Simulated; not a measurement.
## NaBH₄: ²³Na NMR of the central transition

Cell: a computed structure from the Materials Project (it need not be an observed phase).

Space group P-42_1c (No. 114); a = 4.2763, c = 5.7988 Å.

```
site  Wyckoff  site symmetry       x       y       z
  Na       2a           -4..  0.5000  0.5000  0.5000
   B       2b           -4..  0.5000  0.5000  0.0000
   H       8e              1  0.9914  0.2332  0.3793
```

One atom of each set is listed.

Method: Kohn–Sham DFT, PBE, plane waves and PAW, scalar-relativistic, 420 eV cutoff, Γ-centred 7×7×5 k-points, Fermi–Dirac smearing 0.02 eV.

²³Na has I = 3/2 and Q = 104.0 mb (Pyykkö 2018); at 9.4 T its Larmor frequency is ν₀ = 105.9 MHz. Only the quadrupole interaction is simulated: positions count from each site's isotropic chemical shift, and J coupling is left out, as are shift anisotropy and dipolar coupling, which fast spinning averages.

Q: What does the ²³Na spectrum (fast magic-angle spinning) show for each site?

A: 

```csv
site,first shell,C_Q (MHz),η,P_Q (MHz),δ_QIS (ppm),breadth (kHz)
Na,12 H at 2.42–2.55 Å,-0.870,0.00,0.870,-1.69,0.383
```

δ_QIS = −(ν_Q²/30ν₀²)[I(I+1) − 3/4](1 + η²/3) × 10⁶ ppm with ν_Q = 3|C_Q|/[2I(2I−1)]; it falls as 1/B₀² in ppm, and the breadth as 1/B₀ in kHz.

An axis of threefold or higher order runs through Na, so V_zz lies along it and η is zero.

Timing: a run of the calculation behind this (12 atoms in its input) took 11 s of wall time on one thread of Arm Neoverse V2. Launch command: `dft run input.yaml --threads 1 --pin off --max-ram 2560MiB --backend cpu --events-out ev --progress --plain --runs-dir out`. The host was shared, so the time is rough. The program was a development build.
